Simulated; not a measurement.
# MoP under changes of volume

One of the cells (14.353 Å³/atom); the others are scaled copies at fixed shape and fractional positions:

```
Mo P
1.0
     3.22300    0.00000    0.00000
    -1.61150    2.79120    0.00000
     0.00000    0.00000    3.19100
Mo P
1 1
Cartesian
  0.0000 0.0000 0.0000
  0.0000 1.8608 1.5955
```

```yaml
Program: an electronic-structure code
Functional: r2SCAN
Potentials_or_basis: all-electron LAPW, scalar-relativistic
Cutoff: 254 eV (chosen from the basis error)
Basis_error_allowed: 0.001 eV/atom
k_mesh: 10 × 10 × 8
Occupations: fermi-dirac, width 0.05 eV
Spin: no spin polarisation
```

| volume (Å³/atom) | energy over the lowest point (meV/atom) | pressure (GPa) |
| --- | --- | --- |
| 13.492 | ? | ? |
| 13.779 | 20.52 | 11.2 |
| 14.066 | 5.55 | 5.7 |
| 14.353 | 0.00 | 0.7 |
| 14.640 | 2.93 | -3.8 |
| 14.927 | 13.49 | -7.8 |
| 15.214 | 30.87 | -11.4 |

What does the run at 13.492 Å³/atom give?

Energy over the lowest point 46.02 meV/atom; pressure 17.4 GPa.

Worked out: A Birch-Murnaghan fit of order 3 (a polynomial in V^(-2/3)) to the other rows has its minimum at 14.39 Å³/atom with B0 = V·E''(V) = 234 GPa and B' = 4.4 at fixed shape and positions, which overstates the stiffness. It gives 46.01 meV/atom at 13.492 Å³/atom, against the run's 46.02, and -dE/dV = 17.4 GPa, against 17.4.

Energies are extrapolated to zero smearing.

Cost: 7 timed runs behind this (r2SCAN single point; inputs of 2 atoms) needed 43 to 50 s of wall time each (median 48 s), on one thread of Intel Xeon at 2.5 GHz (Skylake/Cascade Lake). Launch command: `dft run input.yaml --threads 1 --pin off --max-ram 3072MiB --backend cpu --events-out ev --progress --plain --runs-dir out`. The hosts were shared with other jobs. The program was a development build.
